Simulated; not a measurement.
**Si vacancy in LaSiRu**

All numbers are calculated (PBE, no spin polarisation, no spin-orbit coupling; PAW set soft_2, 420 eV, k-mesh 3×3×3), not measured.

The relaxed host crystal (no gap at this level of theory):

```xyz
6
Lattice="4.2536 0.0000 0.0000 0.0000 4.2536 0.0000 0.0000 0.0000 7.1764" Properties=species:S:1:pos:R:3 pbc="T T T"
La    2.1268    0.0000    4.9101
La    0.0000    2.1268    2.2663
Si    2.1268    0.0000    1.1907
Si    0.0000    2.1268    5.9857
Ru    0.0000    0.0000    0.0000
Ru    2.1268    2.1268    0.0000
```

Supercell of 24 atoms, rows of the matrix [[0,2,0],[-2,0,0],[1,-1,1]] times the cell vectors; Si vacancy at (0.500, 0.000, 0.166) in fractions of the cell above. Atoms are relaxed at the host's cell, from a start shaken by 0.03 Å near the defect. The cell loses 1 of its 8 Si, so this is a heavily defective crystal.

Distances from the empty Si site (Å), by shell of the perfect crystal:

| shell | perfect crystal | relaxed, charge 0 |
| --- | --- | --- |
| 4 Ru | 2.44 | 2.46 |
| 4 La | 3.19 | 3.06 |
| 1 La | 3.46 | 3.49 |

| charge | gap of the cell on the mesh (eV) |
| --- | --- |
| 0 | 0.00 |

Formation energy of the neutral defect: 3.81 eV, taking atoms from and to the elements' standard states (no corrections for gases), so it belongs to those chemical potentials alone.

Caveats: small supercell, so energies and levels can be off by tenths of an eV; one random start near the defect, so other minima are possible.

Wall time of the runs, where recorded: PBE single point (24 atoms), 6.5 s; PBE cell relaxation (6 atoms), 21 s; PBE relaxation (23 atoms), 2.2 min. They ran on 8 threads of Arm Neoverse V1. Launch command: `dft run input.yaml --threads 8 --pin off --max-ram 14336MiB --backend cpu --events-out ev --progress --plain --runs-dir out`. The times give a sense of scale, and aren't a controlled comparison. The machines were shared, so the times are rough. The program was a development build.
